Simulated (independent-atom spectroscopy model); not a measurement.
BaCr₂As₂: calculated X-ray and electron spectroscopy data

Density 5.862 g/cm³ (from a DFT-relaxed cell); formula mass 391 g/mol; mass fractions Ba 35.1 %, Cr 26.6 %, As 38.3 %.

**X-ray optical constants.** Calculated from Henke scattering factors for independent atoms, n = 1 − δ + iβ; rough below about 100 eV and near edges. The attenuation length counts photoabsorption alone, and no critical angle is given where β exceeds 0.3 δ.

| hν (eV) | δ | β | attenuation length (μm) | critical angle (°) |
| --- | --- | --- | --- | --- |
| 214 | 1.033e-02 | 5.731e-03 | 0.0804 | – |
| 277 | 6.787e-03 | 3.332e-03 | 0.107 | – |
| 2170 | 2.136e-04 | 5.103e-05 | 0.891 | 1.18 |
| 2984.3 | 1.147e-04 | 1.655e-05 | 2.00 | 0.868 |
| 4510.8 | 4.893e-05 | 3.686e-06 | 5.93 | 0.567 |
| 5414.7 | 3.260e-05 | 3.390e-06 | 5.38 | 0.463 |
| 6403.8 | 2.434e-05 | 3.469e-06 | 4.44 | 0.400 |
| 9630 | 1.124e-05 | 7.955e-07 | 12.9 | 0.272 |
| 12398.4 | 6.725e-06 | 5.654e-07 | 14.1 | 0.210 |
| 19100 | 2.911e-06 | 1.137e-07 | 45.4 | 0.138 |

The total electron density is 1.53 per Å³.

**Electron-excited X-ray lines.** Line intensities are computed for a thin foil, without absorption or detector efficiency. Only a fixed set of main lines is modelled (Kα, Kβ; from Sc Lℓ, Lη, Lα, Lβ1-4,6,15, Lγ1-3; from Gd Mα and Mβ, which are rough), and Siegbahn partners within 80 eV are merged at their weighted mean. Lines under 0.5 % are left out.

Conditions: 60 keV beam, spectrum up to 20 keV.

| energy (keV) | assignment | relative intensity |
| --- | --- | --- |
| 0.500 | Cr Lℓ | 9.0 |
| 0.510 | Cr Lη | 2.7 |
| 0.572 | Cr Lα1,2 | 56.5 |
| 0.581 | Cr Lβ1 | 17.7 |
| 0.652 | Cr Lβ3,4 | 4.0 |
| 1.120 | As Lℓ | 4.7 |
| 1.155 | As Lη | 1.8 |
| 1.282 | As Lα1,2 | 100.0 |
| 1.317 | As Lβ1 | 42.2 |
| 1.384 | As Lβ3,4 | 5.9 |
| 3.954 | Ba Lℓ | 1.5 |
| 4.465 | Ba Lα1,2 | 39.7 |
| 4.827 | Ba Lβ1 | 17.5 |
| 4.897 | Ba Lβ3,4 | 6.8 |
| 5.157 | Ba Lβ2,15 | 6.3 |
| 5.412 | Cr Kα1,2 | 88.2 |
| 5.531 | Ba Lγ1 | 2.8 |
| 5.804 | Ba Lγ2,3 | 1.6 |
| 5.947 | Cr Kβ1,3 | 11.3 |
| 10.532 | As Kα1,2 | 56.5 |
| 11.724 | As Kβ1,3 | 8.3 |

**Electron mean free paths.** Computed with TPP-2M (inelastic) and free-atom Dirac partial waves (elastic, transport); the effective attenuation length for overlayers is L = λ(1 − 0.738 ω) with albedo ω = λ/(λ + λ_tr). The TPP-2M gap parameter is set to 0, which shortens the paths if the solid is an insulator. Both formulas are extrapolated above 2 keV.

TPP-2M valence count per formula unit: 24; free-electron plasmon energy 17.3 eV.

| energy (eV) | inelastic λ (nm) | elastic (nm) | transport (nm) | albedo | attenuation length (nm) |
| --- | --- | --- | --- | --- | --- |
| 200 | 0.706 | 0.448 | 1.28 | 0.355 | 0.521 |
| 300 | 0.897 | 0.536 | 1.67 | 0.349 | 0.666 |
| 1000 | 2.09 | 0.991 | 5.79 | 0.266 | 1.68 |
| 2000 | 3.60 | 1.47 | 14.3 | 0.201 | 3.06 |
| 2320 | 4.05 | 1.61 | 17.6 | 0.187 | 3.49 |
| 2750 | 4.64 | 1.78 | 22.4 | 0.172 | 4.06 |
| 5000 | 7.59 | 2.59 | 53.7 | 0.124 | 6.90 |
| 10000 | 13.6 | 4.14 | 156 | 0.080 | 12.8 |
